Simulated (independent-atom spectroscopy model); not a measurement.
**Electron backscattering and penetration of MgSiN₂**

Material: MgSiN₂, density 3.144 g/cm³ (from a cell in the Crystallography Open Database). Monte Carlo simulation with 6000 electron tracks, free-atom Dirac elastic cross sections and the Joy-Luo stopping power; no straggling, secondaries or channelling.

Input settings:

```yaml
task: "sem"
elements: ["Mg", "Si", "N"]
counts: [1, 1, 2]
density: 3.144   # g/cm^3
beam_energy: [5, 10, 30]   # keV
tilt: 0   # deg
```

Beam tilt 0° from the normal.

```
beam (keV)  backscatter coefficient  mean exit energy / beam energy  depth holding 99 % of tracks (nm)  median deposition depth (nm)  radius holding 90 % of exits (nm)
         5                     0.13                            0.59                                250                            98                                150
        10                     0.12                            0.59                                820                           330                                500
        30                     0.11                            0.57                               5500                          2200                               3600
```

Run: 1.4 s of CPU time on 1 thread of Intel(R) Xeon(R) Processor @ 2.60GHz (shared host), peak memory 0.87 GiB.
